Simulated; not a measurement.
# Relaxation of AgBiO3

Wanted: the geometry at rest of AgBiO3 (a crystal from a database, its volume scaled a little), relaxing the atoms in a fixed cell, and its electronic structure there.

All numbers below are computed with an electronic-structure code (DFT, PBE, no spin polarisation, plane waves, PAW).

## (1) The cell

Symmetry: R-3, No. 148, trigonal system. The conventional cell has a = 5.592 Å, b = 5.592 Å, c = 15.978 Å, α = 90.00°, β = 90.00°, γ = 120.00°. O (site symmetry 1) is surrounded by 2 Bi at 2.09 to 2.11 Å and 2 Ag at 2.33 to 2.66 Å. Bi (site symmetry 3) has 6 O at 2.09 to 2.11 Å as nearest neighbours. Ag (site symmetry 3) is surrounded by 6 O at 2.33 to 2.66 Å.

The coordinates stand in the input below.

It starts from an earlier solution of the starting cell (checkpoint.read).

## (2) The walk to rest

The input, input.yaml:

```yaml
crystal:
  lattice:
    - [5.591912, 0.0, 0.0]
    - [-2.795956, 4.842738, 0.0]
    - [0.0, -3.228489, 5.325917]
  atoms:
    - { symbol: O, position: [0.5375, 0.479, 0.7815] }
    - { symbol: O, position: [0.3025, 0.84, 0.7815] }
    - { symbol: O, position: [0.9415, 0.244, 0.7815] }
    - { symbol: O, position: [0.4625, 0.521, 0.2185] }
    - { symbol: O, position: [0.6975, 0.16, 0.2185] }
    - { symbol: O, position: [0.0585, 0.756, 0.2185] }
    - { symbol: Bi, position: [0.3404, 0.6808, 0.0212] }
    - { symbol: Bi, position: [0.6596, 0.3192, 0.9788] }
    - { symbol: Ag, position: [0.1312, 0.2624, 0.3936] }
    - { symbol: Ag, position: [0.8688, 0.7376, 0.6064] }
  symmetry: { tolerance: 0.0003 }
kpoints:
  mp_grid: { grid: [4, 4, 4], shift: [0, 0, 0] }
magnetization:
  spin_polarized: false
scf:
  occupations: { method: fermi_dirac }
  lower_state_search: "off"
hamiltonian:
  pseudopotentials: { kind: paw }
  xc: pbe
basis:
  ecutwfc: 420
  fft_grid_basis: typed
relax:
  max_steps: 60
  f_tol: 0.03
output:
  forces: true
  stress: true
  eigenvalues: true
  bader: true
  populations: true
  elf: true
  write_potential: true
  volumetric_format: npy
  dos:
    e_range: [-12, 8]
    de: 0.05
    projected: { site_lists: { Ag: [Ag], Bi: [Bi], O: [O] } }
checkpoint:
  read: saved_state
```

Started as:

```console
> dft run input.yaml --threads 2 --pin off --max-ram 3584MiB --backend cpu --events-out ev --progress --plain --runs-dir out
```

The program printed, cut to the lines that bear on the results:

```text
Warning: crystal.lattice misses the space group found at crystal.symmetry.tolerance 3.0e-4 in a digit that the deck types, which is why this is a warning: making the lattice exact moves one of its numbers by a whole unit of that number's last typed decimal, or more. The operation that it [...]
Warning: output.stress: scf.convergence.dr2_threshold = 1e-7 eV (the SCF's general default) is looser than the 1e-9 eV advised for a printed stress (1e-10 eV for each atom of the cell: 10). What an SCF threshold leaves in a stress goes as its square root, and in the free energy as the [...]
Warning: checkpoint.read: basis.xc_grid differs: saved 1, current 2 (points along each axis for each point of the dense box; where the key is left out runs that use forces, runs that use the stress, dielectric runs by a finite field, finite-displacement phonons, runs of [...]
Warning: RAYON_NUM_THREADS=2 ignored (pool sized by the plan → 2); use --threads N
[...]
Pseudopotentials: kind: paw
Pseudopotential: O, paw, valence charge 6, recommended cutoff 420 eV (normal), O.paw
Pseudopotential: Bi, paw, valence charge 15, recommended cutoff 420 eV (normal), Bi.paw
Pseudopotential: Ag, paw, valence charge 19, recommended cutoff 420 eV (normal), Ag.paw
Functional definition: PBE
[...]
Crystal: 10 atoms, lattice volume = 144.227 Å³
Basis set: ecut = 420 eV, 2831 PW (Γ), exchange–correlation on 80×80×90 points (8 copies of the dense FFT grid, shifted against one another)
Bands: 63, of which v1, the nominal top of the filled ones, is band 52 counted from 1 (51 counted from 0)
Symmetry: 6 space group operations
Space group: R-3 (ITA 148), of the structure as read, at distance tolerance 1.6e-3 Å
k-points: 14 of 64
[...]
SCF iter   1: F=—  HF=-43369.165038 eV  |F-HF|=—  |Δ(HF+E_count)|=         —  Δρ=9.14e-4  dr2=5.41e-4  ethr=5.92e-7  ⟨swp⟩=3.0  Hψ=5481  notcnv=0
[...]
relax step   1: F+E_penalty+E_count = -43369.16755658 eV  Δ(F+E_penalty+E_count) = +0.000e0 eV  max|allowed force component| = 9.449e-1 eV/Å  Δτ_max = 0.0000 Å  (6 SCF iters, accepted)
[...]
relax step   2: F+E_penalty+E_count = -43369.39492159 eV  Δ(F+E_penalty+E_count) = -2.274e-1 eV  max|allowed force component| = 2.770e-1 eV/Å  Δτ_max = 0.0703 Å  (5 SCF iters, dr2 threshold 5.58e-5 eV, accepted)
[...]
relax step   3: F+E_penalty+E_count = -43369.41265973 eV  Δ(F+E_penalty+E_count) = -1.774e-2 eV  max|allowed force component| = 2.256e-1 eV/Å  Δτ_max = 0.0247 Å  (5 SCF iters, dr2 threshold 4.80e-6 eV, accepted)
```

## (3) More of the same log

Output, continued, cut to the lines that bear on the results:

```text
SCF iter   1: F=—  HF=-43369.428642 eV  |F-HF|=—  |Δ(HF+E_count)|=         —  Δρ=5.33e-3  dr2=1.95e-2  ethr=1.63e-4  ⟨swp⟩=4.5  Hψ=2391  notcnv=0  defer=57
[...]
relax step   4: F+E_penalty+E_count = -43369.42393294 eV  Δ(F+E_penalty+E_count) = -1.127e-2 eV  max|allowed force component| = 8.432e-2 eV/Å  Δτ_max = 0.0353 Å  (5 SCF iters, dr2 threshold 4.37e-6 eV, accepted)
[...]
relax step   5: F+E_penalty+E_count = -43369.42629512 eV  Δ(F+E_penalty+E_count) = -2.362e-3 eV  max|allowed force component| = 6.861e-3 eV/Å  Δτ_max = 0.0189 Å  (5 SCF iters, dr2 threshold 9.93e-7 eV, accepted)
[...]
relax step   6: F+E_penalty+E_count = -43369.42629523 eV  Δ(F+E_penalty+E_count) = -1.087e-7 eV  max|allowed force component| = 6.852e-3 eV/Å  Δτ_max = 0.0000 Å  (3 SCF iters, accepted)
SCF converged after 3 iterations
Free energy (F): -43369.426295 eV
[...]
E sigma→0 (E₀):  -43369.390035 eV
[...]
    - { symbol: Ag, position: [0.13812629275453694, 0.2762525855090739, 0.41437887826361075] }
    - { symbol: Ag, position: [0.8618737072454631, 0.723747414490926, 0.585621121736389] }
--- Löwdin populations: 10 sites ---
  site symbol       q [e]
     0      O      6.7992
     1      O      6.7992
     2      O      6.7992
     3      O      6.7992
     4      O      6.7992
     5      O      6.7992
     6     Bi     13.1575
     7     Bi     13.1575
     8     Ag     18.2020
     9     Ag     18.2020
  spilling = 0.004673 (of n_electrons = 104.000000)
--- Bader charges: 10 sites ---
  site symbol  charge [e]  shift [e]
     0      O     -1.0311     0.0001
     1      O     -1.0311     0.0001
     2      O     -1.0311     0.0001
     3      O     -1.0311     0.0001
     4      O     -1.0311     0.0001
     5      O     -1.0311     0.0001
     6     Bi      2.3124     0.0022
     7     Bi      2.3123     0.0022
     8     Ag      0.7810     0.0019
     9     Ag      0.7810     0.0019
  estimated error of the sums over rays = 4.0e-4 e
```

Run time: 68 s. Hardware: 2 threads, shared host; peak memory 0.52 GiB.

The steps of the relaxation:

```tsv
step	energy from step 1 (eV/cell)	largest force component (eV/Å)
1	0.0000	0.9448
2	-0.2274	0.2770
3	-0.2451	0.2256
4	-0.2564	0.0843
5	-0.2587	0.0069
6	-0.2587	0.0069
```

Step 1 is the start. Step 6 solves the same geometry again.

The largest move, 0.11 Å, is shared by several atoms, Ag9 among them.

## (4) States by energy

States per cell by energy window, from dos.tsv and pdos.tsv (tetrahedra; eV from the Fermi level):

```tsv
from	to	total	Ag d	Bi p	O p
-7.0	-6.0	0.16	0.01	0.04	0.11
-6.0	-5.0	5.83	0.44	1.13	3.93
-5.0	-4.0	5.86	0.73	0.63	4.21
-4.0	-3.0	10.66	3.07	0.17	6.90
-3.0	-2.0	11.20	3.69	0.12	7.07
-2.0	-1.0	10.31	7.24	0.08	2.78
-1.0	0.0	8.02	4.30	0.10	3.29
0.0	1.0	1.07	0.13	0.01	0.62
1.0	2.0	2.89	0.18	0.01	1.84
2.0	3.0	0.00	0.00	0.00	0.00
3.0	4.0	0.25	0.00	0.09	0.04
4.0	5.0	2.92	0.02	0.96	0.48
```

## (5) Atomic charges

By element, from the tables in the log (a charge is positive for electrons lost): Löwdin charges also hold the electrons that the projection spills.

```tsv
element	atoms	Bader charge (e)	Bader volume (Å³)	Löwdin charge (e)
O	6	-1.03	13.5	-0.80
Bi	2	+2.31	14.1	+1.84
Ag	2	+0.78	17.6	+0.80
```

The Löwdin projection spills 0.5 % of the electrons and depends on the orbitals chosen; where it disagrees with Bader's partition, neither is an observable.

## (6) Maps of the fields

Maps in the plane spanned by a and b at height 0.771 along c (axes of the input's cell), one cell: a runs left to right (17 points from zero), b bottom to top (17 points), 120° apart. Inside the augmentation spheres the fields are the smooth ones.

Valence density. Ten steps from '0' (0.04 e/Å³) to '9' (7.65 e/Å³), finer at the low end (step k begins (100^(k/10) - 1)/99 of the way up):
```
32224676420001123
42247996410001244
32379985200002344
22479863100112333
12466542112222221
01344321234542110
01122212467752100
01112224799742000
12222236999631000
44321246887421113
76421235664321246
97421123433322469
96310012233333699
74100001234334799
42000012333334676
21000123332223443
22112344421112222
```

ELF. Ten even steps from '0' (0.02) to '9' (0.86):
```
21038999730000012
21189679720000123
10597389500001233
11897897100001122
03899961003320111
02566410158861000
00111102799983000
00000016966983000
22110149836961001
77410169889620026
99620179986211379
79710157642222698
79500022223324972
98200001234326977
83000001233226999
10000122222125885
11003676421012210
```

Atoms within 0.2 Å of the plane, in fractions of a and b: O at (0.54, 0.48), O at (0.29, 0.83), O at (0.94, 0.23).

At the density minimum on some short contacts:

```tsv
contact	length (Å)	minimum at (fraction)	density (e/Å³)	ELF
O1–Bi8	2.122	0.47	0.713	0.30
O1–Ag10	2.306	0.47	0.374	0.11
```

## (7) Summary of results

| quantity | value |
| --- | --- |
| moves | 4 |
| energy gained | 25.9 meV/atom |
| largest move | 0.11 Å (Ag) |
| space group (0.01 Å), before / after | R-3 / R-3 |
| pressure left in the fixed cell | 7.1 GPa |
| character | metal |
| density of states, mean within 0.25 eV of the Fermi level | 0.33 per eV per cell |
| Bader charges | O -1.03, Bi +2.31, Ag +0.78 e |

**Reading.** In the fixed cell the largest move of an atom is 0.11 Å; the energy fell by 25.9 meV per atom. The fixed cell still holds a mean pressure of 7.1 GPa, so it would expand if let free. The run held to 6 symmetry operations, so a lower structure without them is not ruled out. Bands barely cross the Fermi level: a semimetal or poor metal at this level, where functional and spin-orbit coupling decide; within 0.25 eV of the Fermi level the density of states averages 0.33 per eV per cell, mostly O p (54 %), Ag d (19 %) and Bi s (14 %). By Bader's partition Bi gives up most (+2.31 e) and O takes most (-1.03 e).

Limits of this run: the k mesh is coarse for a cell without a gap; the SCF threshold is loose for a stress.
